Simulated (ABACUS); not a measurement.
# HfZrC2 (P4/mmm) in ABACUS: equation of state, part 2 of 2

ABACUS 3.10.1.

**3. Equation of state, PBEsol, 12.25 Å³/atom (volume scaled by 0.96)**

Input file INPUT:

```
INPUT_PARAMETERS
suffix              HfZrC2
calculation         scf
basis_type          pw
pseudo_dir          ./
symmetry            1
dft_functional      pbesol
ecutwfc             82
pseudo_rcut         7
nspin               1
nbands              20
ks_solver           dav
smearing_method     fd
smearing_sigma      0.00367493
scf_thr             1e-08
scf_nmax            100
mixing_type         broyden
mixing_beta         0.7
cal_force           1
cal_stress          1
kpar                4
```

Input file STRU:

```
ATOMIC_SPECIES
Hf 178.4900 Hf.upf
Zr 91.2240 Zr.upf
C 12.0110 C.upf

LATTICE_CONSTANT
1.8897261246

LATTICE_VECTORS
3.2616131352 0.0000000000 0.0000000000
0.0000000000 3.2616131352 0.0000000000
0.0000000000 0.0000000000 4.6048054340

ATOMIC_POSITIONS
Direct

Hf
0.0
1
0.0000000000 0.0000000000 0.0000000000 1 1 1

Zr
0.0
1
0.5000000000 0.5000000000 0.5000000000 1 1 1

C
0.0
2
0.5000000000 0.5000000000 0.0000000000 1 1 1
0.0000000000 0.0000000000 0.5000000000 1 1 1
```

Input file KPT:

```
K_POINTS
0
Gamma
8 8 6 0 0 0
```

Potentials or basis: PseudoDojo NC SR 0.4.1 PBEsol standard, plane waves.

On the command line:

```sh
$ OMP_NUM_THREADS=1 mpirun -np 4 abacus > log
```

running log:

```text
ABACUS v3.10.1

               Atomic-orbital Based Ab-initio Computation at UStc

 ------------------------------------------------------------------------------------

 READING GENERAL INFORMATION
                           global_out_dir = OUT.HfZrC2/
                           global_in_card = INPUT
                               pseudo_dir = ./
                              orbital_dir =
                                    DSIZE = 4
                                    GSIZE = 1

 READING UNITCELL INFORMATION
                                    ntype = 3
                  lattice constant (Bohr) = 1.88973
              lattice constant (Angstrom) = 1

 READING ATOM TYPE 1
                               atom label = Hf
                      L=0, number of zeta = 1
                      L=1, number of zeta = 1
                      L=2, number of zeta = 1
             number of atom for this type = 1

 READING ATOM TYPE 2
                               atom label = Zr
                      L=0, number of zeta = 1
                      L=1, number of zeta = 1
                      L=2, number of zeta = 1
             number of atom for this type = 1

 READING ATOM TYPE 3
                               atom label = C
                      L=0, number of zeta = 1
                      L=1, number of zeta = 1
                      L=2, number of zeta = 1
             number of atom for this type = 2

                        TOTAL ATOM NUMBER = 4
DIRECT COORDINATES
    atom                   x                   y                   z     mag                  vx                  vy                  vz
taud_Hf1            0.0000000000        0.0000000000        0.0000000000  0.0000        0.0000000000        0.0000000000        0.0000000000
taud_Zr1            0.5000000000        0.5000000000        0.5000000000  0.0000        0.0000000000        0.0000000000        0.0000000000
taud_C1            0.5000000000        0.5000000000        0.0000000000  0.0000        0.0000000000        0.0000000000        0.0000000000
taud_C2            0.0000000000        0.0000000000        0.5000000000  0.0000        0.0000000000        0.0000000000        0.0000000000
[... 260 lines left out ...]

 -------------------------------------------
 SELF-CONSISTENT
 -------------------------------------------
                                 init_chg = atomic

 PW ALGORITHM --------------- ION=   1  ELEC=   1--------------------------------

 Density error is 1.13069488102
                          Error Threshold = 0.01
----------------------------------------------------------
     Energy           Rydberg                 eV
----------------------------------------------------------
 E_KohnSham     -237.7545607964      -3234.8167523189
 E_Harris       -240.4790401356      -3271.8851954144
 E_Fermi        1.0777867634         14.6640412113
----------------------------------------------------------
[... 99 lines left out ...]
 Density error is 8.06729434962e-09
                          Error Threshold = 1.10251654025e-09
----------------------------------------------------------
     Energy           Rydberg                 eV
----------------------------------------------------------
 E_KohnSham     -238.2610191926      -3241.7074723066
 E_KS(sigma->0) -238.2608629522      -3241.7053465474
 E_Harris       -238.2614620496      -3241.7134976858
 E_band         -8.5251899289        -115.9911595650
 E_one_elec     -13.7101269057       -186.5358462208
 E_Hartree      24.8285868163        337.8102539898
 E_xc           -56.9493126852       -774.8351497023
 E_Ewald        -192.4298539373      -2618.1424788547
 E_entropy(-TS) -0.0003124807        -0.0042515185
 E_descf        0.0000000000         0.0000000000
 E_exx          0.0000000000         0.0000000000
 E_Fermi        1.1600097731         15.7827426498
----------------------------------------------------------

 charge density convergence is achieved
 final etot is -3241.7074723 eV
 EFERMI = 15.78274265 eV

 STATE ENERGY(eV) AND OCCUPATIONS    NSPIN == 1
 1/15 kpoint (Cartesian) = 0.0000 0.0000 0.0000 (4153 pws)
       1       -45.0371     0.00520833
       2       -31.9382     0.00520833
       3       -13.8839     0.00520833
       4       -13.6537     0.00520833
       5       -13.6537     0.00520833
       6       -10.1466     0.00520833
[... 122 lines left out ...]
      19        18.8008    1.27043e-28
      20        18.8377    6.07427e-29

[... levels at 9 further k points ...]

------------------------------------------------------------------------------------------
 TOTAL-FORCE (eV/Angstrom)
------------------------------------------------------------------------------------------
                       Hf1         0.0000000000         0.0000000000         0.0000000000
                       Zr1         0.0000000000         0.0000000000         0.0000000000
                        C1         0.0000000000         0.0000000000         0.0000000000
                        C2         0.0000000000         0.0000000000         0.0000000000
------------------------------------------------------------------------------------------

----------------------------------------------------------------
 TOTAL-STRESS (KBAR)
----------------------------------------------------------------
        47.6727509826         0.0000000000         0.0000000000
         0.0000000000        47.6727509826         0.0000000000
         0.0000000000         0.0000000000        51.4285488230
----------------------------------------------------------------
 TOTAL-PRESSURE: 48.924684 KBAR

 --------------------------------------------
 !FINAL_ETOT_IS -3241.7074723066284605 eV
 --------------------------------------------
```

stdout:

```text
ABACUS v3.10.1

               Atomic-orbital Based Ab-initio Computation at UStc

%%%%%%%%%%%%%%%%%%%%%%%%%%%%%%%%%%%%%%%%%%%%%%%%%%%%%%%%%%%%%%%%%%%%%%%%%%%%%%%%%%%%%%%%%%%%%%%%%%%%%%%%%
 Warning: the number of valence electrons in pseudopotential > 4 for Hf: [Xe] 4f14 5d2 6s2
[... 38 lines left out ...]
 TOTAL-STRESS (KBAR)
----------------------------------------------------------------
        47.6727509826         0.0000000000         0.0000000000
         0.0000000000        47.6727509826         0.0000000000
         0.0000000000         0.0000000000        51.4285488230
----------------------------------------------------------------
 TOTAL-PRESSURE: 48.924684 KBAR
```

Run time: 17 s. Hardware: 4 MPI ranks of Intel Xeon 6975P-C (Granite Rapids), shared host; peak memory 0.48 GiB.

Results:

| Item | Value |
| --- | --- |
| Free energy | -3241.7075 eV |
| Pressure | 4.9 GPa |
| Band gap on the k mesh | none (metal or under the smearing width) |

Caveat: there are fewer bands than atomic start orbitals, so a level may be missed at k points of high symmetry.

**4. Equation of state, PBEsol, 12.50 Å³/atom (volume scaled by 0.98)**

INPUT is that of step 3.

Edit STRU of step 3 so:

```diff
@@ -9,5 +9,5 @@
 LATTICE_VECTORS
-3.2616131352 0.0000000000 0.0000000000
-0.0000000000 3.2616131352 0.0000000000
-0.0000000000 0.0000000000 4.6048054340
+3.2841077298 0.0000000000 0.0000000000
+0.0000000000 3.2841077298 0.0000000000
+0.0000000000 0.0000000000 4.6365637164
```

KPT is that of step 3.

On the command line:

```sh
$ OMP_NUM_THREADS=1 mpirun -np 4 abacus > log
```

It took 19 s on 4 MPI ranks of Intel Xeon 6975P-C (Granite Rapids), shared host; peak memory 0.52 GiB.

It converged, with:

```
Free energy            : -3241.7222 eV
Pressure               : -0.3 GPa
Band gap on the k mesh : none (metal or under the smearing width)
```

Caveat: there are fewer bands than atomic start orbitals, so a level may be missed at k points of high symmetry.

**5. Equation of state, PBEsol, 12.76 Å³/atom**

INPUT is that of step 4.

Edit STRU of step 4 so:

```diff
@@ -9,5 +9,5 @@
 LATTICE_VECTORS
-3.2841077298 0.0000000000 0.0000000000
-0.0000000000 3.2841077298 0.0000000000
-0.0000000000 0.0000000000 4.6365637164
+3.3062983200 0.0000000000 0.0000000000
+0.0000000000 3.3062983200 0.0000000000
+0.0000000000 0.0000000000 4.6678928000
```

KPT is that of step 4.

On the command line:

```sh
$ OMP_NUM_THREADS=1 mpirun -np 4 abacus > log
```

It took 19 s on 4 MPI ranks of Intel Xeon 6975P-C (Granite Rapids), shared host; peak memory 0.52 GiB.

It converged, with:

| Property | Result |
| --- | --- |
| Free energy | -3241.7054 eV |
| Pressure | -5.0 GPa |
| Band gap on the k mesh | none (metal or under the smearing width) |

Caveat: there are fewer bands than atomic start orbitals, so a level may be missed at k points of high symmetry.

**6. Equation of state, PBEsol, 13.01 Å³/atom (volume scaled by 1.02)**

INPUT is that of step 5.

Edit STRU of step 5 so:

```diff
@@ -9,5 +9,5 @@
 LATTICE_VECTORS
-3.3062983200 0.0000000000 0.0000000000
-0.0000000000 3.3062983200 0.0000000000
-0.0000000000 0.0000000000 4.6678928000
+3.3281949735 0.0000000000 0.0000000000
+0.0000000000 3.3281949735 0.0000000000
+0.0000000000 0.0000000000 4.6988068983
```

KPT is that of step 5.

Potentials or basis: PseudoDojo NC SR 0.4.1 PBEsol standard, plane waves.

On the command line:

```sh
$ OMP_NUM_THREADS=1 mpirun -np 4 abacus > log
```

Wall time 18 s (4 MPI ranks of Intel Xeon 6975P-C (Granite Rapids), shared host); peak memory 0.52 GiB.

Results (log left out):

* Free energy: -3241.6602 eV
* Pressure: -9.2 GPa
* Band gap on the k mesh: none (metal or under the smearing width)

Caveat: there are fewer bands than atomic start orbitals, so a level may be missed at k points of high symmetry.

**7. Equation of state, PBEsol, 13.27 Å³/atom (volume scaled by 1.04)**

INPUT is that of step 6.

Edit STRU of step 6 so:

```diff
@@ -9,5 +9,5 @@
 LATTICE_VECTORS
-3.3281949735 0.0000000000 0.0000000000
-0.0000000000 3.3281949735 0.0000000000
-0.0000000000 0.0000000000 4.6988068983
+3.3498072347 0.0000000000 0.0000000000
+0.0000000000 3.3498072347 0.0000000000
+0.0000000000 0.0000000000 4.7293194863
```

KPT is that of step 6.

On the command line:

```sh
$ OMP_NUM_THREADS=1 mpirun -np 4 abacus > log
```

Wall time 18 s (4 MPI ranks of Intel Xeon 6975P-C (Granite Rapids), shared host); peak memory 0.52 GiB.

It converged, with:

```
Free energy            : -3241.5892 eV
Pressure               : -13.1 GPa
Band gap on the k mesh : none (metal or under the smearing width)
```

Caveat: there are fewer bands than atomic start orbitals, so a level may be missed at k points of high symmetry.

**8. Equation of state, PBEsol, 13.52 Å³/atom (volume scaled by 1.06)**

INPUT is that of step 7.

Edit STRU of step 7 so:

```diff
@@ -9,5 +9,5 @@
 LATTICE_VECTORS
-3.3498072347 0.0000000000 0.0000000000
-0.0000000000 3.3498072347 0.0000000000
-0.0000000000 0.0000000000 4.7293194863
+3.3711441618 0.0000000000 0.0000000000
+0.0000000000 3.3711441618 0.0000000000
+0.0000000000 0.0000000000 4.7594433526
```

KPT is that of step 7.

On the command line:

```sh
$ OMP_NUM_THREADS=1 mpirun -np 4 abacus > log
```

Wall time 19 s (4 MPI ranks of Intel Xeon 6975P-C (Granite Rapids), shared host); peak memory 0.52 GiB.

It converged, with:

| Item | Value |
| --- | --- |
| Free energy | -3241.4951 eV |
| Pressure | -16.5 GPa |
| Band gap on the k mesh | none (metal or under the smearing width) |

Caveat: there are fewer bands than atomic start orbitals, so a level may be missed at k points of high symmetry.

**9. Equation of state, PBEsol**

Potentials or basis: PseudoDojo NC SR 0.4.1 PBEsol standard, plane waves.

This step only gathers the single runs of the series.

Results:

| Quantity | Value |
| --- | --- |
| Equilibrium volume | 12.49 Å³/atom |
| Bulk modulus at fixed shape and positions | 243 GPa |
| Pressure derivative of the bulk modulus | 4.0 |

Energy against volume, from the lowest point:
```
volume (Å³/atom)  energy (meV/atom)
          11.991              16.12
          12.247               3.69
          12.502               0.00
          12.757               4.20
          13.012              15.51
          13.267              33.25
          13.522              56.79
```

Caveat: the cell was scaled at fixed shape and fractional positions, which overstates the stiffness of a crystal with free parameters, most of all of layers and chains.
